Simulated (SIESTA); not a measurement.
## TaCo: single point with PBEsol

Crystal: TaCo.

```
Ta Co
1.0
     3.06840    0.00000    0.00000
     0.00000    3.06840    0.00000
     0.00000    0.00000    3.06840
Ta Co
1 1
Direct
  0.00000 0.00000 0.00000
  0.50000 0.50000 0.50000
```

The cell comes from a database or a generator and needn't be the stable form of this composition.

| Item | Value |
| --- | --- |
| Program | SIESTA 5.4.2 |
| Task | single point |
| Functional | PBEsol |
| Potentials or basis | PseudoDojo 0.4 standard (PBEsol files) |
| Basis | DZP (energy shift 0.003 Ry; two zetas on semicore shells) |
| Grid cutoff | 800 Ry |
| Energy shift | 0.003 Ry |
| k mesh | 9 × 9 × 9 |
| Occupations | fermi-dirac, width 0.05 eV |
| Spin | collinear spin, ferromagnetic start |
| Starting moments | [0.0, 2.0] μB |

The pressure is -6.2 GPa. The band gap on the k mesh is none (metal or under the smearing width) and the net moment is 1.71 μB per cell. The site moments are Ta +0.29; Co +1.43 μB.

Wall time 3 min on 1 thread of Arm Neoverse V2, on a shared host, peak memory 0.32 GiB.

Caveat: short orbitals over semicore shells can move pressures by several GPa; the basis of atomic orbitals isn't converged, which shifts pressures, moduli and gaps. Spin-orbit coupling is left out, which matters for the levels of Ta.
